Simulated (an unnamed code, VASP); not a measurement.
# AlSi23HO48 (Al-H pair in alpha-quartz) in two plane-wave programs

Aim: how closely do two programs agree when they are given the same cell, functional and k mesh? Of the first pair: The structure shown is the start of the unnamed-code relaxation below; VASP solves that cell, so the two are compared at the walk's first step.

Main program and level: unnamed code; plane waves, with VASP 6.6.1 beside it; PBE.

## 1. The structure

The cell holds 73 atoms: 23 Si, 48 O, 1 Al and 1 H. Cell: a = 9.833 Å, b = 9.833 Å, c = 10.817 Å, α = 90.0°, β = 90.0°, γ = 120.0°. It derives from SiO2 (SiO2 (P3_221)). Nearest the centre at fractional (0.218, 0.159, 0.413): O24 at 0.31 Å, H73 at 1.31 Å, Al72 at 1.32 Å, Si1 at 1.85 Å, O33 at 2.40 Å, O32 at 2.40 Å, O29 at 2.43 Å, O41 at 2.71 Å.

## 2. The unnamed code: relaxation, PBE

The unnamed code runs on its default PAW (the set named soft_2) files.

The two programs are compared at the cell with which this relaxation starts, whose forces are those of its first step.

Input file input.yaml:

```yaml
relax:
  f_tol: 0.01
  max_steps: 80
  random_displacement: { amplitude: 0.02, seed: 350 }
crystal:
  lattice:
    - [9.83272005, 0.0, 0.0]
    - [-4.91636003, 8.51538535, 0.0]
    - [0.0, 0.0, 10.8168]
  atoms:
    - { symbol: Si, position: [0.232950672, 0.0, 0.333333333] }
    - { symbol: Si, position: [0.0, 0.232950672, 0.166666667] }
    - { symbol: Si, position: [0.267049328, 0.267049328, 0.0] }
    - { symbol: O, position: [0.205096327, 0.137117183, 0.3897003] }
    - { symbol: O, position: [0.362882817, 0.067979144, 0.223033633] }
    - { symbol: O, position: [0.432020856, 0.294903673, 0.056366967] }
    - { symbol: O, position: [0.137117183, 0.205096327, 0.1102997] }
    - { symbol: O, position: [0.067979144, 0.362882817, 0.276966367] }
    - { symbol: O, position: [0.294903673, 0.432020856, 0.443633033] }
    - { symbol: Si, position: [0.232950672, 0.0, 0.833333333] }
    - { symbol: Si, position: [0.0, 0.232950672, 0.666666667] }
    - { symbol: Al, position: [0.267049328, 0.267049328, 0.5] }
    - { symbol: O, position: [0.205096327, 0.137117183, 0.8897003] }
    - { symbol: O, position: [0.362882817, 0.067979144, 0.723033633] }
    - { symbol: O, position: [0.432020856, 0.294903673, 0.556366967] }
    - { symbol: O, position: [0.137117183, 0.205096327, 0.6102997] }
    - { symbol: O, position: [0.067979144, 0.362882817, 0.776966367] }
    - { symbol: O, position: [0.294903673, 0.432020856, 0.943633033] }
    - { symbol: Si, position: [0.232950672, 0.5, 0.333333333] }
    - { symbol: Si, position: [0.0, 0.732950672, 0.166666667] }
    - { symbol: Si, position: [0.267049328, 0.767049328, 0.0] }
    - { symbol: O, position: [0.205096327, 0.637117183, 0.3897003] }
    - { symbol: O, position: [0.362882817, 0.567979144, 0.223033633] }
    - { symbol: O, position: [0.432020856, 0.794903673, 0.056366967] }
    - { symbol: O, position: [0.137117183, 0.705096327, 0.1102997] }
    - { symbol: O, position: [0.067979144, 0.862882817, 0.276966367] }
    - { symbol: O, position: [0.294903673, 0.932020856, 0.443633033] }
    - { symbol: Si, position: [0.232950672, 0.5, 0.833333333] }
    - { symbol: Si, position: [0.0, 0.732950672, 0.666666667] }
    - { symbol: Si, position: [0.267049328, 0.767049328, 0.5] }
    - { symbol: O, position: [0.205096327, 0.637117183, 0.8897003] }
    - { symbol: O, position: [0.362882817, 0.567979144, 0.723033633] }
    - { symbol: O, position: [0.432020856, 0.794903673, 0.556366967] }
    - { symbol: O, position: [0.137117183, 0.705096327, 0.6102997] }
    - { symbol: O, position: [0.067979144, 0.862882817, 0.776966367] }
    - { symbol: O, position: [0.294903673, 0.932020856, 0.943633033] }
    - { symbol: Si, position: [0.732950672, 0.0, 0.333333333] }
    - { symbol: Si, position: [0.5, 0.232950672, 0.166666667] }
    - { symbol: Si, position: [0.767049328, 0.267049328, 0.0] }
    - { symbol: O, position: [0.705096327, 0.137117183, 0.3897003] }
    - { symbol: O, position: [0.862882817, 0.067979144, 0.223033633] }
    - { symbol: O, position: [0.932020856, 0.294903673, 0.056366967] }
    - { symbol: O, position: [0.637117183, 0.205096327, 0.1102997] }
    - { symbol: O, position: [0.567979144, 0.362882817, 0.276966367] }
    - { symbol: O, position: [0.794903673, 0.432020856, 0.443633033] }
    - { symbol: Si, position: [0.732950672, 0.0, 0.833333333] }
    - { symbol: Si, position: [0.5, 0.232950672, 0.666666667] }
    - { symbol: Si, position: [0.767049328, 0.267049328, 0.5] }
    - { symbol: O, position: [0.705096327, 0.137117183, 0.8897003] }
    - { symbol: O, position: [0.862882817, 0.067979144, 0.723033633] }
    - { symbol: O, position: [0.932020856, 0.294903673, 0.556366967] }
    - { symbol: O, position: [0.637117183, 0.205096327, 0.6102997] }
    - { symbol: O, position: [0.567979144, 0.362882817, 0.776966367] }
    - { symbol: O, position: [0.794903673, 0.432020856, 0.943633033] }
    - { symbol: Si, position: [0.732950672, 0.5, 0.333333333] }
    - { symbol: Si, position: [0.5, 0.732950672, 0.166666667] }
    - { symbol: Si, position: [0.767049328, 0.767049328, 0.0] }
    - { symbol: O, position: [0.705096327, 0.637117183, 0.3897003] }
    - { symbol: O, position: [0.862882817, 0.567979144, 0.223033633] }
    - { symbol: O, position: [0.932020856, 0.794903673, 0.056366967] }
    - { symbol: O, position: [0.637117183, 0.705096327, 0.1102997] }
    - { symbol: O, position: [0.567979144, 0.862882817, 0.276966367] }
    - { symbol: O, position: [0.794903673, 0.932020856, 0.443633033] }
    - { symbol: Si, position: [0.732950672, 0.5, 0.833333333] }
    - { symbol: Si, position: [0.5, 0.732950672, 0.666666667] }
    - { symbol: Si, position: [0.767049328, 0.767049328, 0.5] }
    - { symbol: O, position: [0.705096327, 0.637117183, 0.8897003] }
    - { symbol: O, position: [0.862882817, 0.567979144, 0.723033633] }
    - { symbol: O, position: [0.932020856, 0.794903673, 0.556366967] }
    - { symbol: O, position: [0.637117183, 0.705096327, 0.6102997] }
    - { symbol: O, position: [0.567979144, 0.862882817, 0.776966367] }
    - { symbol: O, position: [0.794903673, 0.932020856, 0.943633033] }
    - { symbol: H, position: [0.170942, 0.053162, 0.326978] }
basis:
  ecutwfc: 420
  xc_grid: 2
hamiltonian:
  xc: pbe
kpoints:
  mp_grid: { grid: [1, 1, 1], shift: [0.25, 0.25, 0.25] }
scf:
  occupations: { method: fermi_dirac, width: 0.01 }
  max_iter: 120
output:
  forces: true
checkpoint:
  write: "../relax.run"
  compress: false
  write_wavefunctions: true
  write_every: 100000
```

Started as:

```
> dft run input.yaml --threads 2 --pin off --max-ram 3768MiB --backend cpu --events-out ev --progress --plain --runs-dir out
```

Numbers of over 12 decimals in the logs are rounded to 6 here.

What it wrote:

```text
Engine: dft, aarch64-unknown-linux-gnu
Pseudopotentials: kind: paw
Pseudopotential: Si, paw, valence charge 4, recommended cutoff 420 eV (normal), Si.paw
Pseudopotential: O, paw, valence charge 6, recommended cutoff 420 eV (normal), O.paw
Pseudopotential: Al, paw, valence charge 3, recommended cutoff 420 eV (normal), Al.paw
Pseudopotential: H, paw, valence charge 1, recommended cutoff 420 eV (normal), H.paw
Functional definition: PBE
  parameter kappa = 0.804
  parameter beta = 0.066725
  exchange = pbe_x(kappa = kappa, mu = beta*pi^2/3)
  correlation = pbe_c(beta = beta)
Crystal: 73 atoms, lattice volume = 905.684 Å³
Basis set: ecut = 420 eV, 17821 PW (Γ), exchange–correlation on 144×144×150 points (8 copies of the dense FFT grid, shifted against one another)
Bands: 265, of which v1, the nominal top of the filled ones, is band 192 counted from 1 (191 counted from 0)
Symmetry: 1 space group operations
k-points: 1
Non-local potential: Si, projectors of the file, l = 0: 2, l = 1: 2, l = 2: 2
Non-local potential: O, projectors of the file, l = 0: 2, l = 1: 2, l = 2: 1
Non-local potential: Al, projectors of the file, l = 0: 2, l = 1: 2, l = 2: 1
Non-local potential: H, projectors of the file, l = 0: 2, l = 1: 1
PAW form: soft (Blöchl's): semilocal exchange-correlation on the pseudo side does not see the compensation charge
PAW one-centre angular grid: Si, 110 points (default); XC on 64 Gauss nodes
PAW one-centre angular grid: O, 110 points (default); XC on 64 Gauss nodes
PAW one-centre angular grid: Al, 110 points (default); XC on 64 Gauss nodes
PAW one-centre angular grid: H, 110 points (default); XC on 64 Gauss nodes
Initial density: superposition of atomic densities (neutral atoms: chi_scale 0, normalization atom), corrected by the library's trained network
Initial wavefunctions: pseudopotential atomic-orbital guess
Functional: x = pbe(κ = 0.804, μ = 0.219515), c = pbe(β = 0.066725)
SCF iter   1: F=—  HF=-42483.564818 eV  |F-HF|=—  |Δ(HF+E_count)|=         —  Δρ=7.65e-3  dr2=6.63e-1  ethr=1.77e-3  ⟨swp⟩=6.0  Hψ=1191  notcnv=0  defer=29
preconditioner: auto → Resta (q_TF=auto, 2.365 Å⁻¹)  ε∞=3.1  [insulator: Δε(μ)=4.530 eV  Ē_g=16.774 eV  σ=0.010 eV  W_gap=1.00  n_scr=212 (ndim 8)  ℏωp=24.2 eV  f_vac=0.104  D(μ)=0.00/eV (n_scr^D=0)  ε∞_Penn≈3.1]
SCF iter   2: F=—  HF=-42483.382641 eV  |F-HF|=—  |Δ(HF+E_count)|=   1.82e-1  Δρ=3.48e-3  dr2=1.19e-1  ethr=1.73e-4  ⟨swp⟩=3.0  Hψ=507  notcnv=0  defer=68
SCF iter   3: F=—  HF=-42483.343693 eV  |F-HF|=—  |Δ(HF+E_count)|=   3.89e-2  Δρ=1.28e-3  dr2=2.14e-2  ethr=3.10e-5  ⟨swp⟩=3.0  Hψ=399  notcnv=0  defer=68
SCF iter   4: F=—  HF=-42483.337144 eV  |F-HF|=—  |Δ(HF+E_count)|=   6.55e-3  Δρ=4.86e-4  dr2=2.51e-3  ethr=5.57e-6  ⟨swp⟩=3.0  Hψ=507  notcnv=0  defer=68
SCF iter   5: F=—  HF=-42483.336643 eV  |F-HF|=—  |Δ(HF+E_count)|=   5.01e-4  Δρ=2.68e-4  dr2=4.99e-4  ethr=6.54e-7  ⟨swp⟩=2.0  Hψ=394  notcnv=0  defer=68
SCF iter   6: F=—  HF=-42483.335311 eV  |F-HF|=—  |Δ(HF+E_count)|=   1.33e-3  Δρ=7.19e-5  dr2=3.84e-5  ethr=1.30e-7  ⟨swp⟩=2.0  Hψ=390  notcnv=0  defer=68
SCF iter   7: F=—  HF=-42483.335321 eV  |F-HF|=—  |Δ(HF+E_count)|=   1.08e-5  Δρ=2.06e-5  dr2=3.49e-6  ethr=9.99e-9  ⟨swp⟩=2.0  Hψ=366  notcnv=0  defer=68
SCF iter   8: F=-42483.335323 eV  HF=-42483.335323 eV  |F-HF|=1.79e-7  |Δ(HF+E_count)|=   1.63e-6  Δρ=1.03e-5  dr2=7.47e-7  ethr=6.51e-10  ⟨swp⟩=4.0  Hψ=789  notcnv=0
SCF 1 converged in 8 iterations: F = -42483.335323 eV  dr2 = 7.47e-7
  greatest PAW one-centre occupation: 0.876 electrons in one spin orbital (limit 2), on the O atom at site 3 (counted from 0), in its partial waves of l = 0
relax step   1: F+E_penalty+E_count = -42483.33532291 eV  Δ(F+E_penalty+E_count) = +0.000e0 eV  max|allowed force component| = 3.104e1 eV/Å  Δτ_max = 0.0000 Å  (8 SCF iters, dr2 threshold 2.50e-6 eV, accepted)
Initial density: handed on by an earlier stage of this run
Initial wavefunctions: those handed on with the density
iter 1 solved again at ethr=7.09e-5 eV; its pass at ethr=3.10e-3 eV (dr2=2.72e-1 eV) is discarded
SCF iter   1: F=—  HF=-42489.001629 eV  |F-HF|=—  |Δ(HF+E_count)|=         —  Δρ=7.23e-3  dr2=2.78e-1  ethr=7.09e-5  ⟨swp⟩=2.0  Hψ=1228  notcnv=0  defer=46
preconditioner: auto → Resta (q_TF=auto, 2.365 Å⁻¹)  ε∞=3.1  [insulator: Δε(μ)=4.748 eV  Ē_g=16.792 eV  σ=0.010 eV  W_gap=1.00  n_scr=212 (ndim 8)  ℏωp=24.2 eV  f_vac=0.100  D(μ)=0.00/eV (n_scr^D=0)  ε∞_Penn≈3.1]
SCF iter   2: F=—  HF=-42488.935763 eV  |F-HF|=—  |Δ(HF+E_count)|=   6.59e-2  Δρ=3.48e-3  dr2=5.70e-2  ethr=7.09e-5  ⟨swp⟩=3.0  Hψ=395  notcnv=0  defer=46
SCF iter   3: F=—  HF=-42488.923876 eV  |F-HF|=—  |Δ(HF+E_count)|=   1.19e-2  Δρ=1.03e-3  dr2=6.04e-3  ethr=1.48e-5  ⟨swp⟩=3.0  Hψ=399  notcnv=0  defer=67
[...]
max |Σ_I F_I| component: 1.70e-5 eV/Å
--- Band table (eV) ---
  k-point 0: bands = [... 188 lower, 2.5133, 2.6370, 2.6979, 2.7849, 9.1264, 9.7615, 9.9091, 10.0530, ... 69 higher]
--- Relaxed structure (18 steps of the walk, 18 accepted, 0 SCFs on fresh bases) ---
  F+E_penalty+E_count = -42494.87945433 eV   max|allowed force component| = 7.960e-3 eV/Å
  atoms:
    - { symbol: Si, position: [0.225731, -0.011380, 0.330662] }
    - { symbol: Si, position: [0.00134295, 0.238880, 0.163053] }
    - { symbol: Si, position: [0.269409, 0.271571, -0.00359596] }
    - { symbol: O, position: [0.170253, 0.111955, 0.393000] }
    - { symbol: O, position: [0.356697, 0.076639, 0.226051] }
    - { symbol: O, position: [0.433334, 0.299212, 0.055429] }
    - { symbol: O, position: [0.138488, 0.211425, 0.106150] }
    - { symbol: O, position: [0.067261, 0.365503, 0.275078] }
    - { symbol: O, position: [0.303761, 0.444079, 0.436039] }
    - { symbol: Si, position: [0.238276, 0.00361063, 0.832687] }
    - { symbol: Si, position: [0.00436699, 0.235788, 0.671164] }
    - { symbol: Al, position: [0.277235, 0.278515, 0.508631] }
    - { symbol: O, position: [0.208720, 0.140279, 0.887651] }
    - { symbol: O, position: [0.369791, 0.066039, 0.724163] }
    - { symbol: O, position: [0.448059, 0.281460, 0.544094] }
    - { symbol: O, position: [0.140285, 0.204182, 0.625119] }
    - { symbol: O, position: [0.066578, 0.370692, 0.779089] }
    - { symbol: O, position: [0.300066, 0.436770, 0.938873] }
    - { symbol: Si, position: [0.234391, 0.504221, 0.329968] }
    - { symbol: Si, position: [-0.00362776, 0.722261, 0.161290] }
    - { symbol: Si, position: [0.273134, 0.772724, -0.0011818] }
    - { symbol: O, position: [0.205151, 0.642854, 0.383985] }
    - { symbol: O, position: [0.356775, 0.570784, 0.213659] }
    - { symbol: O, position: [0.439119, 0.808184, 0.059116] }
    - { symbol: O, position: [0.137013, 0.700561, 0.105106] }
    - { symbol: O, position: [0.063912, 0.851728, 0.273145] }
    - { symbol: O, position: [0.292922, 0.932158, 0.443236] }
    - { symbol: Si, position: [0.237030, 0.504656, 0.829224] }
    - { symbol: Si, position: [0.00491077, 0.732809, 0.668638] }
    - { symbol: Si, position: [0.267683, 0.766336, 0.498235] }
    - { symbol: O, position: [0.219463, 0.648245, 0.885375] }
    - { symbol: O, position: [0.364425, 0.567590, 0.716152] }
    - { symbol: O, position: [0.434733, 0.798796, 0.553091] }
    - { symbol: O, position: [0.140077, 0.703466, 0.610060] }
    - { symbol: O, position: [0.073489, 0.863252, 0.777989] }
    - { symbol: O, position: [0.296564, 0.937900, 0.947569] }
    - { symbol: Si, position: [0.739833, -0.000328951, 0.331323] }
    - { symbol: Si, position: [0.498887, 0.237654, 0.166989] }
    - { symbol: Si, position: [0.761596, 0.265507, 0.000940514] }
[...]
- { symbol: Si, position: [0.730025, -0.000409542, 0.834390] }
    - { symbol: Si, position: [0.507584, 0.228585, 0.662675] }
    - { symbol: Si, position: [0.773410, 0.263532, 0.502888] }
[...]
- { symbol: Si, position: [0.734989, 0.495626, 0.334096] }
    - { symbol: Si, position: [0.501573, 0.734322, 0.164659] }
    - { symbol: Si, position: [0.765077, 0.764238, -0.00363935] }
[...]
- { symbol: O, position: [0.575121, 0.857279, 0.280135] }
    - { symbol: O, position: [0.820322, 0.937476, 0.434221] }
    - { symbol: Si, position: [0.731305, 0.498345, 0.830480] }
    - { symbol: Si, position: [0.501682, 0.735250, 0.663100] }
    - { symbol: Si, position: [0.775198, 0.768356, 0.498192] }
    - { symbol: O, position: [0.703265, 0.636610, 0.884504] }
    - { symbol: O, position: [0.866447, 0.568256, 0.723832] }
    - { symbol: O, position: [0.938367, 0.796158, 0.557713] }
    - { symbol: O, position: [0.642713, 0.714735, 0.604824] }
    - { symbol: O, position: [0.566834, 0.860477, 0.776555] }
    - { symbol: O, position: [0.794887, 0.930922, 0.942605] }
    - { symbol: H, position: [0.055572, 0.056825, 0.408395] }
```

The job ended after 5.1 min (2 threads of Arm Neoverse V2, shared host; peak memory 1.6 GiB).

Reading the cycles: dr2 is the Hartree energy of the density residual (eV), the measure of convergence; HF is the Harris–Foulkes estimate of the energy, which meets the free energy F at convergence.

(Part 1 of 2 ends here.)

[Lines on the potential files, build, host, timing and source positions are cut from VASP's logs without a mark.]

[Logs are printed without paths, hosts, clocks, repeated set-up lines and the standing remarks that a program may print on its own settings, such as how far it seeks lower states.]

[Hosts, paths, dates, database ids (printed as entryN), source tags and the programs' standing remarks are cut or masked in the printed files.]

[VASP runs that did not converge can be left out without a line of their own.]
